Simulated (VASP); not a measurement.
# TiPbO3 (P4mm) in VASP: a series of runs

The runs below take TiPbO3 through single point, relaxation of cell and atoms, with PBE+D4, RPBE.

All numbers are computed with VASP 6.6.1; they aren't measurements. Logs are shortened: lines on timing, memory, paths and dates and some standing lists are left out, and cuts for length are marked.

### 1 The cell of the first run

Symmetry: P4mm, No. 99, tetragonal system. Conventional cell: a = 3.851 Å, b = 3.851 Å, c = 4.500 Å, α = 90.00°, β = 90.00°, γ = 90.00°. Ti (site symmetry 4mm) has 5 O at 1.75 to 1.98 Å within 2.3 Å. Within 3.5 Å of Pb (site symmetry 4mm) lie 12 O at 2.50 to 3.48 Å and 4 Ti at 3.41 Å. Within 2.3 Å of O (site symmetry 4mm) lie 1 Ti at 1.75 Å. O (site symmetry 2mm) has 2 Ti at 1.98 Å and 2 Pb at 2.50 Å within 2.6 Å.

### 2 Single point, PBE+D4

File INCAR:

```
PREC = Accurate
ENCUT = 600
EDIFF = 1E-6
ISMEAR = -1
SIGMA = 0.05
LREAL = False
LASPH = True
NELM = 120
ALGO = Normal
ISIF = 2
LWAVE = False
LCHARG = True
GGA = PE
IVDW = 13
LELF = True
LVHAR = True
NBANDS = 30
GGA_COMPAT = False
```

File KPOINTS:

```
regular mesh
0
Gamma
  7 7 7
```

File POSCAR:

```
TiPbO3
1.0
    3.8508943344      0.0000000000      0.0000000000
    0.0000000000      3.8508943344      0.0000000000
    0.0000000000      0.0000000000      4.4995948497
Ti Pb O
1 1 3
Direct
    0.5000000000      0.5000000000      0.5229973094
    0.0000000000      0.0000000000     -0.0221040406
    0.5000000000      0.5000000000      0.1345133145
    0.5000000000      0.0000000000      0.6228967083
    0.0000000000      0.5000000000      0.6228967083
```

Potentials or basis: VASP PAW PBE potentials, release 64 (Ti_sv, Pb_d, O).

The run is started by

```sh
> cat potpaw_PBE.64/Ti_sv/POTCAR potpaw_PBE.64/Pb_d/POTCAR potpaw_PBE.64/O/POTCAR > POTCAR
> mpirun -np 1 vasp_std > vasp.out
```

OUTCAR:

```text
PREC = Accurate
   ENCUT = 600
   EDIFF = 1E-6
   ISMEAR = -1
   LREAL = False
   LASPH = True
   NELM = 120
   ISIF = 2
   GGA = PE
   IVDW = 13

 ion  position               nearest neighbor table
   1  0.500  0.500  0.523-   3 1.75   4 1.98   5 1.98   4 1.98   5 1.98   2 3.41   2 3.41   2 3.41
                             2 3.41
   2  0.000  0.000  0.978-   4 2.50   5 2.50   5 2.50   4 2.50   3 2.81   3 2.81   3 2.81   3 2.81
                             1 3.41   1 3.41   1 3.41   1 3.41
   3  0.500  0.500  0.135-   1 1.75   2 2.81   2 2.81   2 2.81   2 2.81
   4  0.500  0.000  0.623-   1 1.98   1 1.98   2 2.50   2 2.50
   5  0.000  0.500  0.623-   1 1.98   1 1.98   2 2.50   2 2.50

  LATTYP: Found a simple tetragonal cell.
 ALAT       =     3.8508943344
 C/A-ratio  =     1.1684545093

  Lattice vectors:

 A1 = (   3.8508943344,   0.0000000000,   0.0000000000)
 A2 = (   0.0000000000,   3.8508943344,   0.0000000000)
 A3 = (   0.0000000000,   0.0000000000,   4.4995948497)

Analysis of symmetry for initial positions (statically):
=====================================================================
 Subroutine PRICEL returns:
 Original cell was already a primitive cell.

 Routine SETGRP: Setting up the symmetry group for a
 simple tetragonal supercell.

 Subroutine GETGRP returns: Found  8 space group operations
 (whereof  8 operations were pure point group operations)
 out of a pool of 16 trial point group operations.

The static configuration has the point symmetry C_4v.

Analysis of symmetry for dynamics (positions and initial velocities):
=====================================================================
 Subroutine PRICEL returns:
 Original cell was already a primitive cell.

 Routine SETGRP: Setting up the symmetry group for a
 simple tetragonal supercell.

 Subroutine GETGRP returns: Found  8 space group operations
 (whereof  8 operations were pure point group operations)
 out of a pool of 16 trial point group operations.

The dynamic configuration has the point symmetry C_4v.

 Subroutine INISYM returns: Found  8 space group operations
 (whereof  8 operations are pure point group operations),
 and found     1 'primitive' translations

----------------------------------------------------------------------------------------

                                     Primitive cell

  volume of cell :      66.7262

  direct lattice vectors                    reciprocal lattice vectors
     3.850894334  0.000000000  0.000000000     0.259679937  0.000000000  0.000000000
     0.000000000  3.850894334  0.000000000     0.000000000  0.259679937  0.000000000
     0.000000000  0.000000000  4.499594850     0.000000000  0.000000000  0.222242231

  length of vectors
     3.850894334  3.850894334  4.499594850     0.259679937  0.259679937  0.222242231

  position of ions in fractional coordinates (direct lattice)
     0.500000000  0.500000000  0.522997309
     0.000000000  0.000000000  0.977895959
     0.500000000  0.500000000  0.134513314
     0.500000000  0.000000000  0.622896708
     0.000000000  0.500000000  0.622896708

  ion indices of the primitive-cell ions
   primitive index   ion index
                 1           1
                 2           2
                 3           3
                 4           4
                 5           5

----------------------------------------------------------------------------------------

 KPOINTS: regular mesh

Automatic generation of k-mesh.
 Grid dimensions read from file:
 generate k-points for:    7    7    7

 Generating k-lattice:

  Cartesian coordinates                     Fractional coordinates (reciprocal lattice)
     0.037097134  0.000000000  0.000000000     0.142857143  0.000000000  0.000000000
     0.000000000  0.037097134  0.000000000     0.000000000  0.142857143  0.000000000
     0.000000000  0.000000000  0.031748890     0.000000000  0.000000000  0.142857143

  Length of vectors
     0.037097134  0.037097134  0.031748890

  Shift w.r.t. Gamma in fractional coordinates (k-lattice)
     0.000000000  0.000000000  0.000000000

 Subroutine IBZKPT returns following result:
 ===========================================

 Found     40 irreducible k-points:

 Following reciprocal coordinates:
            Coordinates               Weight
  0.000000  0.000000  0.000000      1.000000
  0.142857  0.000000  0.000000      4.000000
  0.285714  0.000000  0.000000      4.000000
  0.428571  0.000000  0.000000      4.000000
  0.142857  0.142857  0.000000      4.000000
  0.285714  0.142857  0.000000      8.000000
[... 16 lines left out ...]
  0.285714  0.000000  0.285714      8.000000
  0.428571  0.000000  0.285714      8.000000
 [... further k-points ...]
   k-points           NKPTS =     40   k-points in BZ     NKDIM =     40   number of bands    NBANDS=     30
   number of dos      NEDOS =    301   number of ions     NIONS =      5
   total plane-waves  NPLWV =  36864
   dimension x,y,z NGX =    32 NGY =   32 NGZ =   36
   dimension x,y,z NGXF=    64 NGYF=   64 NGZF=   72
   ions per type =               1   1   3
   NGX,Y,Z   is equivalent  to a cutoff of  13.81, 13.81, 13.30 a.u.
   NGXF,Y,Z  is equivalent  to a cutoff of  27.63, 27.63, 26.60 a.u.
 SYSTEM =  unknown system
   PREC   = accura    normal or accurate (medium, high low for compatibility)
   ISTART =      0    job   : 0-new  1-cont  2-samecut
   ICHARG =      2    charge: 1-file 2-atom 10-const
   ISPIN  =      1    spin polarized calculation?
   LNONCOLLINEAR =      F non collinear calculations
   LSORBIT =      F    spin-orbit coupling
   LASPH  =      T    aspherical Exc in radial PAW
   ENCUT  =  600.0 eV  44.10 Ry    6.64 a.u.   7.69  7.69  8.99*2*pi/ulx,y,z
   NELM   =    120;   NELMIN=  2; NELMDL= -5     # of ELM steps
   EDIFF  = 0.1E-05   stopping-criterion for ELM
   LREAL  =      F    real-space projection
   EDIFFG = 0.1E-04   stopping-criterion for IOM
   NSW    =      0    number of steps for IOM
   IBRION =     -1    ionic relax: 0-MD 1-quasi-New 2-CG
   NFREE  =      0    steps in history (QN), initial steepest desc. (CG)
   ISIF   =      2    stress and relaxation
   ISYM   =      2    0-nonsym 1-usesym 2-fastsym
   POTIM  = 0.5000    time-step for ionic-motion
   TEBEG  =    0.0;   TEEND  =   0.0 temperature during run
   PSTRESS=    0.0 pullay stress
   NELECT =      44.0000    total number of electrons
   NUPDOWN=      -1.0000    fix difference up-down
   EMIN   =  10.00;   EMAX   =-10.00  energy-range for DOS
   EFERMI =   0.00;   METHOD = LEGACY
   ISMEAR =    -1;   SIGMA  =   0.05  broadening in eV -4-tet -1-fermi 0-gaus
   EFERMI_NEDOS =   21; number of points for ismear=-14 and -15
   IALGO  =     38    algorithm
   IMIX   =      4    mixing-type and parameters
     AMIX     =   0.40;   BMIX     =  1.00
     AMIX_MAG =   1.60;   BMIX_MAG =  1.00
  volume/ion in A,a.u.               =      13.35        90.06
  Fermi-wavevector in a.u.,A,eV,Ry     =   1.424930  2.692727 27.625615  2.030425
  Thomas-Fermi vector in A             =   2.545368
   LORBIT       =      0    0 simple, 1 ext, 2 COOP (PROOUT), +10 PAW based schemes
   GGA     = PE    functional components
   LHFCALC =     F    Hartree Fock is set to
   AEXX    =    0.0000 exact exchange contribution
   IVDW    =    13    specifies the selected vdW correction
   LEPSILON=     F    determine dielectric tensor
   LRPA    =     F    only Hartree local field effects (RPA)
 non-spin polarized calculation
  energy-cutoff  :      600.00
  volume of cell :       66.73
 maximum number of plane-waves:      2244
 NGX is ok and might be reduce to    32
   NGX = 15   NGY = 15   NGZ = 17

 number of electron      44.0000007 magnetization

 Free energy of the ion-electron system (eV)
  ---------------------------------------------------
  ext. energy  EPLUGINS =         0.00000000
  ---------------------------------------------------
  free energy    TOTEN  =       -37.90078841 eV

  energy without entropy =      -37.90078841  energy(sigma->0) =      -37.90078841

 E-fermi :   6.4027     XC(G=0): -10.9947

 val. band max:        5.4177746582   @ k =   0.4286   0.0000   0.0000
 cond. band min:       7.4329921406   @ k =   0.0000   0.0000   0.4286
 fundamental gap:      2.0152174823
 Fermi energy:         6.4026704826

 k-point     1 :       0.0000    0.0000    0.0000
  band No.  band energies     occupation
      1     -51.1889      2.00000
      2     -27.6019      2.00000
      3     -27.4090      2.00000
      4     -27.4090      2.00000
      5     -12.4691      2.00000
      6     -11.4897      2.00000
[... 22 lines left out ...]
     29      13.0792      0.00000
     30      13.0792      0.00000

 k-point     2 :       0.1429    0.0000    0.0000
  band No.  band energies     occupation
      1     -51.1885      2.00000
      2     -27.6012      2.00000
      3     -27.4226      2.00000
      4     -27.4085      2.00000
      5     -12.3780      2.00000
      6     -11.4844      2.00000
[... 22 lines left out ...]
     29      12.1604      0.00000
     30      12.9143      0.00000

 k-point     3 :       0.2857    0.0000    0.0000
  band No.  band energies     occupation
      1     -51.1878      2.00000
      2     -27.5996      2.00000
      3     -27.4531      2.00000
      4     -27.4073      2.00000
      5     -12.1614      2.00000
      6     -11.4731      2.00000
[... 22 lines left out ...]
     29      11.7339      0.00000
     30      12.5441      0.00000

 k-point     4 :       0.4286    0.0000    0.0000
  band No.  band energies     occupation
      1     -51.1872      2.00000
      2     -27.5981      2.00000
      3     -27.4775      2.00000
      4     -27.4064      2.00000
      5     -11.9746      2.00000
      6     -11.4485      2.00000
[... 616 lines left out ...]
     29      11.9506      0.00000
     30      12.4805      0.00000

 k-point    23 :       0.2857    0.0000    0.2857
  band No.  band energies     occupation
      1     -51.1877      2.00000
      2     -27.6063      2.00000
      3     -27.4527      2.00000
      4     -27.4071      2.00000
      5     -12.0783      2.00000
      6     -11.4591      2.00000
[... 22 lines left out ...]
     29      11.4314      0.00000
     30      12.1450      0.00000

 k-point    24 :       0.4286    0.0000    0.2857
  band No.  band energies     occupation
      1     -51.1871      2.00000
      2     -27.6047      2.00000
      3     -27.4771      2.00000
      4     -27.4062      2.00000
      5     -11.9489      2.00000
      6     -11.4213      2.00000
[... 22 lines left out ...]
     29      11.2394      0.00000
     30      11.8973      0.00000

 [... further k-points ...]

------------------------ aborting loop because EDIFF is reached ----------------------------------------

  DFT-D4 for vdW energy calculation

  Edisp (eV):   -1.25115

  FORCE on cell =-STRESS in cart. coord.  units (eV):
  Direction    XX          YY          ZZ          XY          YZ          ZX
  --------------------------------------------------------------------------------------
  -------------------------------------------------------------------------------------
  Total       0.03781     0.03781     0.16310     0.00000     0.00000     0.00000
  in kB       0.90788     0.90788     3.91632     0.00000     0.00000     0.00000
  external pressure =        1.91 kB  Pullay stress =        0.00 kB

 VOLUME and BASIS-vectors are now :
 -----------------------------------------------------------------------------
  energy-cutoff  :      600.00
  volume of cell :       66.73
      direct lattice vectors                 reciprocal lattice vectors
     3.850894334  0.000000000  0.000000000     0.259679937  0.000000000  0.000000000
     0.000000000  3.850894334  0.000000000     0.000000000  0.259679937  0.000000000
     0.000000000  0.000000000  4.499594850     0.000000000  0.000000000  0.222242231

 POSITION                                       TOTAL-FORCE (eV/Angst)
 -----------------------------------------------------------------------------------
      1.92545      1.92545      2.35328         0.000000      0.000000      0.117808
      0.00000      0.00000      4.40014         0.000000     -0.000000      0.010502
      1.92545      1.92545      0.60526         0.000000      0.000000     -0.140814
      1.92545      0.00000      2.80278         0.000000     -0.000000      0.006252
      0.00000      1.92545      2.80278         0.000000     -0.000000      0.006252
 -----------------------------------------------------------------------------------
    total drift:                                0.000000     -0.000000     -0.000256

  FREE ENERGIE OF THE ION-ELECTRON SYSTEM (eV)
  ---------------------------------------------------
  free  energy   TOTEN  =       -39.1519367684 eV

  energy  without entropy=      -39.1519367683  energy(sigma->0) =      -39.15193677
```

Wall time 1.8 min (1 thread of AMD EPYC 7R43 (Zen 3), shared host); peak memory 0.21 GiB.

Results:

| Quantity | Value |
| --- | --- |
| Free energy | -39.1519 eV |
| Pressure | 0.2 GPa |
| Largest force | 0.141 eV/Å |
| Band gap on the k mesh | 2.02 eV (least direct gap 2.97 eV) |
| Dispersion energy per atom | -0.250 eV |

Forces on the atoms (eV/Å):
```
Ti   0.000  0.000  0.118
Pb   0.000  0.000  0.011
O    0.000  0.000 -0.141
O    0.000  0.000  0.006
O    0.000  0.000  0.006
```

Stress tensor (GPa, compression positive):
```
0.09 0.00 0.00
0.00 0.09 0.00
0.00 0.00 0.39
```

Caveat: spin-orbit coupling is left out, which moves the levels of the heavy elements. PBE gaps usually lie below the measured ones, often by a third to a half.

(Continued in part 2 of 2.)
